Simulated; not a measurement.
# What settings do to one calculation: C started on a S site in 1T monolayer PdS2, 12 atoms, charge 0

unnamed code (PAW, plane waves), atoms fixed. The base input:

```yaml
crystal:
  lattice:
    - [7.010538, 0.000000, 0.000000]
    - [-3.505268, 6.071304, 0.000000]
    - [0.000000, 0.000000, 18.000000]
  atoms:
    - { symbol: Pd, position: [0.978699, 0.010043, 0.501570] }
    - { symbol: Pd, position: [0.008885, 0.501262, 0.503877] }
    - { symbol: Pd, position: [0.513662, 0.004510, 0.499630] }
    - { symbol: Pd, position: [0.475534, 0.491559, 0.496958] }
    - { symbol: C, position: [0.157067, 0.315603, 0.570742] }
    - { symbol: S, position: [0.191973, 0.818803, 0.565346] }
    - { symbol: S, position: [0.682308, 0.341364, 0.564771] }
    - { symbol: S, position: [0.679918, 0.842086, 0.564530] }
    - { symbol: S, position: [0.334907, 0.159316, 0.437684] }
    - { symbol: S, position: [0.300954, 0.627042, 0.436531] }
    - { symbol: S, position: [0.813890, 0.153022, 0.431162] }
    - { symbol: S, position: [0.814477, 0.653931, 0.435423] }
kpoints:
  mp_grid: { grid: [2, 2, 1] }
hamiltonian:
  xc: pbesol
scf:
  occupations: { method: fermi_dirac, width: 0.01 }
output:
  forces: true
  eigenvalues: true
  stress: true
  populations: true
```

Command:

```sh
dft run in.yaml --threads 7 --pin off --max-ram 13300MiB --runs-dir r --events-out ev --progress --plain
```

It converged in 18 iterations and 9.2 s of wall time on 7 threads of a Neoverse-V2 processor, on a host shared with other runs; peak host memory 1.6 GiB; largest force component 3.30 eV/Å, pressure 1.18 GPa. The cutoff was the default, 420 eV. The base isn't a converged reference: it has few k points, and its atoms are unrelaxed. Each run below changes the keys shown and caps the iterations.

| run | changed | ending | iterations | free energy less the base (meV per atom) | rms change of forces (eV/Å) | change of pressure (GPa) | wall time (s, shared host) |
| --- | --- | --- | --- | --- | --- | --- | --- |
| 1 | initial_magnetization 1, max_iter 80 | converged | 31 | -9.4 | 0.182 | 0.02 | 20 CPU |
| 2 | dr2_threshold 0.001, ecutrho_ratio 3, max_iter 60 | converged | 10 | 0.0 | 0.004 | 0.00 | 5.2 CPU |
| 3 | width 1.0 eV, mixing algorithm msr1, dispersion rvv10, max_iter 60 | refused | – | – | – | – | – |
| 4 | occupations tetrahedron, max_iter 70 | converged | 15 | -0.6 | 0.086 | 0.00 | 4.7 CPU |
| 5 | max_iter 60, k points a 1×1×2 mesh centred on Γ | converged | 30 | -250.3 | 0.786 | -1.31 | 8.2 CPU |
| 6 | accuracy high, max_iter 100 | converged | 28 | 0.0 | 0.000 | 0.00 | 14 CPU |
| 7 | max_iter 2, n_extra_bands 0 | refused | – | – | – | – | – |
| 8 | ecutwfc 480 eV, n_extra_bands 4, max_iter 50 | converged | 19 | -0.8 | 0.001 | 0.00 | 8.3 CPU |

**Question.** Which changes leave the result alone, and which of the same physical model moves the forces most?

**Answer.** The forces move by under 0.002 eV/Å in runs 6, 8. Run 5 (max_iter 60, k points a 1×1×2 mesh centred on Γ) moves them most among the runs with the same functional, charge and dispersion term, by 0.786 eV/Å.

**Question.** Why did some runs give no result?

**Answer.** - run 3: inconsistent input (hamiltonian.dispersion, hamiltonian.xc): `dispersion: rvv10` has no transferable b for PBE exchange — Sabatini et al. (2013) fitted b=6.3 to rPW86, and the PBE refits of Peng & Perdew (2017) are task-dependent (b=6.6 S22 / b=10.0 layered). …
- run 7: inconsistent input (scf.n_extra_bands, scf.occupations.method): n_bands = 59 leaves no empty band above the 59 bands per channel that the deck's 118 electrons occupy, and the occupations search for the Fermi level (a smearing at a finite width, or …
